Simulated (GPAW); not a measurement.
Runs of GPAW 26.7.0 on TiMo. The structure is orthorhombic, space group Cmmm (No. 65). Conventional cell: a = 3.187 Å, b = 4.721 Å, c = 4.251 Å, α = 90.00°, β = 90.00°, γ = 90.00°. Around Mo (site symmetry mmm) lie 4 Ti at 2.66 Å and 4 Mo at 2.85 Å. Ti (site symmetry mmm) is surrounded by 4 Mo at 2.66 Å and 4 Ti at 2.85 Å. The cell comes from a database or a generator and needn't be the stable form of this composition.

```csv
level,potentials or basis,eigensolver,gap on the mesh (eV),pressure (GPa)
BLYP,"PAW data sets generated in the run's folder for this functional, pw",davidson,none,5.0
PW91,"PAW data sets generated in the run's folder for this functional, pw",-,none,(b)
LDA,"the program's PAW data sets (release 1.2.1) made for this functional, pw",-,none,-11.7
vdW-DF-cx,"GPAW PAW data sets (gpaw-data 1.2.1), pw",-,none,-
AM05,"PAW data sets generated in the run's folder for this functional, pw",-,none,-7.2
r2SCAN,"GPAW PAW data sets (gpaw-data 1.2.1), pw",-,none,-1.5
RPBE,"the program's PAW data sets (release 1.2.1) made for this functional, pw",-,none,3.1
PBE,"GPAW PAW data sets (gpaw-data 1.2.1), pw",-,none,(a)
```

Alike in all rows: task single point; no spin polarisation; cell as given; k mesh 10 × 10 × 6; cutoff (eV) 600; smearing fermi-dirac 0.05 eV.

Task: Estimate the missing entries.

Result: (a) -0.5; (b) -0.9.

Caveats: the PAW data sets were made with another functional, which shifts forces and pressure a little (some runs).

A k mesh can miss the band edges, and the runs leave out spin-orbit coupling on Mo.

A gap of «none» marks a metal or a gap under the smearing width.

Cost: 8 timed runs behind this (inputs of 2 atoms) needed 32 s to 1.9 min of wall time each (median 41 s), on one thread of Intel Xeon 6975P-C (Granite Rapids). Of these: BLYP single point, 32 s; RPBE single point, 39 s; PBE single point, 40 s; AM05 single point, 41 s; LDA single point, 42 s; r2SCAN single point, 1.9 min. This isn't a like-for-like benchmark. The hosts were shared with other jobs, which can slow a run.
